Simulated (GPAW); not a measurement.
Crystal: Zr.

```xyz
2
Lattice="3.2320 0.0000 0.0000 -1.6160 2.7990 0.0000 0.0000 0.0000 5.1470" Properties=species:S:1:pos:R:3 pbc="T T T"
Zr    1.6160    0.9330    3.8603
Zr    0.0000    1.8660    1.2868
```

- Program: GPAW 26.7.0
- Task: relaxation of cell and atoms
- Functional: PBEsol
- Dispersion: D3
- Potentials or basis: PAW data sets generated in the run's folder for this functional
- Cutoff: 600 eV
- Basis: pw
- k mesh: 8 × 8 × 5
- Occupations: fermi-dirac, width 0.05 eV
- Spin: no spin polarisation

At the start: pressure -6.3 GPa; volume 23.28 Å³/atom.

Task: Where does the relaxation end?

Result: Over 7 steps the energy falls by 32.2 meV/atom and the volume is 21.71 Å³/atom (-6.7 %); space group P6_3/mmc (No. 194, to 0.05 Å).

The path:
```
step  energy change (eV)  largest force (eV/Å)  pressure (GPa)  volume (Å³)
   1              0.0000                0.0000           -6.30        46.56
   2             -0.0305                0.0000           -4.64        45.66
   3             -0.0621                0.0000            0.23        43.36
   4             -0.0625                0.0000            0.06        43.43
   5             -0.0638                0.0000           -0.29        43.55
   6             -0.0643                0.0000           -0.25        43.51
   7             -0.0644                0.0000           -0.07        43.42
```

Final structure:
```cif
data_structure
_symmetry_space_group_name_H-M 'P 1'
_symmetry_Int_Tables_number 1
_cell_length_a 3.1366
_cell_length_b 3.1366
_cell_length_c 5.0962
_cell_angle_alpha 90.000
_cell_angle_beta 90.000
_cell_angle_gamma 120.000
_cell_volume 43.42
loop_
_atom_site_label
_atom_site_type_symbol
_atom_site_fract_x
_atom_site_fract_y
_atom_site_fract_z
_atom_site_occupancy
Zr1 Zr 0.66667 0.33333 0.75000 1
Zr2 Zr 0.33333 0.66667 0.25000 1
```

Caveat: the real-space grid changes only in steps as the cell moves; pairwise dispersion overbinds metals, which lowers pressure and volume.

Run time: the PBEsol+D3 cell relaxation behind this (2 atoms in its input) took 2 min on one thread of Arm Neoverse V2. The host was shared with other jobs.
